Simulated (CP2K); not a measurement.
TiRh:

```
CELL_PARAMETERS angstrom
2.98800 0.00000 0.00000
0.00000 2.98800 0.00000
0.00000 0.00000 3.35000
ATOMIC_POSITIONS crystal
Rh 0.00000 0.00000 0.00000
Ti 0.50000 0.50000 0.50000
```

Base run:

| Item | Value |
| --- | --- |
| Program | CP2K 2026.2 |
| Functional | OLYP |
| Potentials or basis | POTENTIAL_UZH Rh GTH-PBE-q17, Ti GTH-PBE-q12; TZVP-MOLOPT-PBE-GTH basis |
| Density cutoff | 9184 eV |
| k mesh | 9 × 9 × 8 |
| Occupations | fermi-dirac, width 0.05 eV |
| Spin | no spin polarisation |

Its results: band gap on the k mesh none (metal or under the smearing width); pressure -0.4 GPa.

Problem. After a change of settings the same cell gave: band gap on the k mesh none (metal or under the smearing width); pressure -10.6 GPa. Which change was it?
A. functional from OLYP to PBEsol
B. functional from OLYP to revPBE
C. functional from OLYP to r2SCAN
D. functional from OLYP to LDA

Solution. D.

LDA binds more tightly than OLYP, so the same cell stands under less pressure.

Caveats: the potentials were made for another functional, which shifts forces and pressure; the basis of atomic orbitals isn't converged, which shifts pressures, moduli and gaps.

Runs at the PBE level aren't shown here.

Timing: 6 timed runs behind this (inputs of 2 atoms) took 1.7 to 3.7 min of wall time each (median 1.7 min), on one thread of Arm Neoverse V2. Among them: OLYP single point, 1.7 min; PBEsol band structure, 1.7 min; LDA band structure, 1.7 min; revPBE single point, 1.8 min; r2SCAN band structure, 3.7 min. This isn't a like-for-like benchmark. The hosts were shared with other jobs.
